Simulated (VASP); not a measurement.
Input of a VASP 6.6.1 run:

The input INCAR:

```
SYSTEM = HfPd
  PREC = Accurate
  ENCUT = 600
  EDIFF = 1E-6
  ISMEAR = 0
  SIGMA = 0.1
  LREAL = .False.
  LASPH = .True.
  NELM = 100
  ALGO = Normal
  ISIF = 3
  LWAVE = .False.
  LCHARG = .False.
  GGA = PE
  IVDW = 12
  IBRION = 2
  NSW = 70
  EDIFFG = -0.005
```

KPOINTS

```
regular mesh
0
Gamma
  12 12 12
  0 0 0
```

Contents of POSCAR:

```
HfPd
1.0
    3.3310190969      0.0000000000      0.0000000000
    0.0000000000      3.3310190969      0.0000000000
    0.0000000000      0.0000000000      3.3310190969
Hf Pd
1 1
Direct
    0.0000000000      0.0000000000      0.0000000000
    0.5000000000      0.5000000000      0.5000000000
```

Potentials or basis: VASP PAW PBE potentials, release 64 (Hf_pv, Pd).

Command:

```bash
$ cat potpaw_PBE.64/Hf_pv/POTCAR potpaw_PBE.64/Pd/POTCAR > POTCAR
$ mpirun -np 1 vasp_std > vasp.out
```

Q: Estimate the band gap on the k mesh.

A: None (metal or under the smearing width).

Q: What does it give for the space group after relaxing (to 0.05 Å)?

A: Pm-3m (No. 221).

Q: What does it give for the relaxed volume?

A: 17.76 Å³/atom.

Q: Estimate the relaxed cell.

A: a = 3.287 Å, b = 3.287 Å, c = 3.287 Å, α = 90.00°, β = 90.00°, γ = 90.00°.

Step by step:
```
step  energy change (eV)  largest force (eV/Å)  pressure (GPa)  volume (Å³)
   1              0.0000                0.0000           -5.87        36.96
   2              0.0409                0.0000           11.13        33.45
   3             -0.0272                0.0000           -0.07        35.55
   4             -0.0272                0.0000            0.04        35.52
```

Caveat: pairwise dispersion overbinds metals, which lowers pressure and volume. The run has no spin-orbit coupling, so splittings on Hf are missing.

The PBE+D3(BJ) cell relaxation behind this (2 atoms in its input) took 46 s of wall time on one MPI rank of Intel Xeon 6975P-C (Granite Rapids). The host was shared with other jobs.
